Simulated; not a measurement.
# Li2CuO2: the cost of one run

Method: DFT PBE+U (U = 7 eV, J = 0.7 eV on Cu d), plane waves, PAW.

## Step 1: The system as given

The structure is orthorhombic, space group Immm (No. 71). The conventional cell has a = 2.860 Å, b = 3.654 Å, c = 9.377 Å, α = 90.00°, β = 90.00°, γ = 90.00°. Li (site symmetry mm2) has 4 O at 1.94 to 1.97 Å as nearest neighbours. Cu (site symmetry mmm) has 4 O at 1.96 Å as nearest neighbours. O (site symmetry mm2) is surrounded by 4 Li at 1.94 to 1.97 Å and 2 Cu at 1.96 Å.

Coordinates:

```
Li Cu O
1.0
    -1.43011    1.82724    4.68870
     1.43011   -1.82724    4.68870
     1.43011    1.82724   -4.68870
Li Cu O
2 1 2
Direct
  0.78690 0.28690 0.50000
  0.21310 0.71310 0.50000
  0.50000 0.00000 0.50000
  0.35770 0.35770 0.00000
  0.64230 0.64230 0.00000
```

An earlier series on this cell reached its lowest free state from «ferromagnetic start, free, natural orbitals of the symmetric run filled by rank», perhaps among other starts.

## Step 2: Total moment locked, 1.10 μB per cell

Input file input.yaml:

```yaml
crystal:
  lattice:
    - [-1.43011015, 1.82724019, 4.6887005]
    - [1.43011015, -1.82724019, 4.6887005]
    - [1.43011015, 1.82724019, -4.6887005]
  atoms:
    - { symbol: Li, position: [0.7869, 0.2869, 0.5] }
    - { symbol: Li, position: [0.2131, 0.7131, 0.5] }
    - { symbol: Cu, position: [0.5, 0.0, 0.5], spin: 1.1 }
    - { symbol: O, position: [0.3577, 0.3577, 0.0] }
    - { symbol: O, position: [0.6423, 0.6423, 0.0] }
basis:
  ecutwfc: 420
  ecutrho_ratio: 4
kpoints:
  mp_grid: { grid: [8, 8, 8] }
hamiltonian:
  xc: pbe
  hubbard:
    sites:
      - { site: 2, l: d, u: 7.0, j: 0.7, starting_ns: [{ spin: up, occupation_matrix: s2up }, { spin: down, occupation_matrix: s2down }] }
    occupation_matrices:
      s2up:
        matrix:
          - [0.97, 0.0, 0.0, 0.0, 0.0]
          - [0.0, 0.97, 0.0, 0.0, 0.0]
          - [0.0, 0.0, 0.97, 0.0, 0.0]
          - [0.0, 0.0, 0.0, 0.97, 0.0]
          - [0.0, 0.0, 0.0, 0.0, 0.97]
      s2down:
        matrix:
          - [0.97, 0.0, 0.0, 0.0, 0.0]
          - [0.0, 0.02, 0.0, 0.0, 0.0]
          - [0.0, 0.0, 0.97, 0.0, 0.0]
          - [0.0, 0.0, 0.0, 0.97, 0.0]
          - [0.0, 0.0, 0.0, 0.0, 0.97]
    ns_hold: { iters: 8 }
scf:
  occupations: { method: gaussian, width: 0.05 }
  lower_state_search: "off"
  max_iter: 150
output:
  forces: true
  stress: true
  eigenvalues: true
  populations: true
  hubbard: { sites: [{ site: 2, l: d }] }
magnetization:
  spin_polarized: true
  initial_magnetization: 1.1
  spin_locking: { lock_magnetization: hard }
```

The typed matrices put 0.97 on the chosen orbitals and 0.02 on the others, and are held for 8 cycles. The lock stays on to the end, so the result is a constrained state.

The run is started by

```sh
$ dft run input.yaml --threads 4 --pin off --max-ram 6144MiB --backend cpu --events-out ev --progress --plain --runs-dir out
```

What time and memory should one allow on 4 threads of Arm Neoverse V1, shared host?

About 8.2 s, with a peak of 0.55 GiB.
